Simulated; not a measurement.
## What a change of settings does to a run on NaLuS2

Structure from Materials Project entry mp-9035 (possibly hypothetical), not relaxed further.

First run: DFT, r2SCAN, all-electron PAW with datasets made for the crystal, scalar-relativistic.

Command: `dft run input.yaml --threads 1 --pin off --max-ram 4096MiB --backend cpu --events-out ev --progress --plain --runs-dir out` The run took about 100 s on 1 thread of a shared machine.

```yaml
crystal:
  lattice:
    - [1.9377305408, 1.1187492493, 6.59710885]
    - [-1.9377305408, 1.1187492493, 6.59710885]
    - [0.0, -2.2374984987, 6.59710885]
  atoms:
    - { symbol: Na, position: [0.0, 0.0, 0.0] }
    - { symbol: Lu, position: [0.5, 0.5, 0.5] }
    - { symbol: S, position: [0.75871619, 0.75871619, 0.75871619] }
    - { symbol: S, position: [0.24128381, 0.24128381, 0.24128381] }
kpoints:
  mp_grid: { grid: [8, 8, 8] }
  band_path:
    path:
      - [0.0, 0.0, 0.0]
      - [0.5, 0.5, 0.5]
      - [0.8141613539, 0.1858386461, 0.5]
      - [0.5, -0.1858386461, 0.1858386461]
      - [0.5, 0.0, 0.0]
      - [0.0, 0.0, 0.0]
      - [0.3429193231, -0.3429193231, 0.0]
      - [0.6570806769, 0.0, 0.3429193231]
      - [0.5, 0.0, 0.5]
    npoints: 8
scf:
  occupations: { method: fermi_dirac, width: 0.02 }
hamiltonian:
  xc: r2scan
  pseudopotentials: { kind: all_electron, datasets: crystal }
output:
  forces: true
  stress: true
  eigenvalues: true
  efg: { contact_densities: true }
```

Result: converged; pressure 0.54 GPa; largest force 0.077 eV/Å; gap on the k mesh 2.67 eV; 11 SCF iterations.

Spin–orbit coupling is left out, though it moves levels of the heavy atoms by tenths of an eV or more.

The input is then changed:

```diff
@@ -10,5 +10,5 @@
     - { symbol: S, position: [0.24128381, 0.24128381, 0.24128381] }
 kpoints:
-  mp_grid: { grid: [8, 8, 8] }
+  mp_grid: { grid: [3, 3, 3], shift: [0.5, 0.5, 0.5] }
   band_path:
     path:
```

Task: Predict the outcome of the changed run.

Result: It converged; energy at zero smearing +21.4 meV/atom from the first run; pressure 0.86 GPa; largest force 0.041 eV/Å; gap on the k mesh 2.98 eV (the mesh can miss the band edges); 11 SCF iterations.
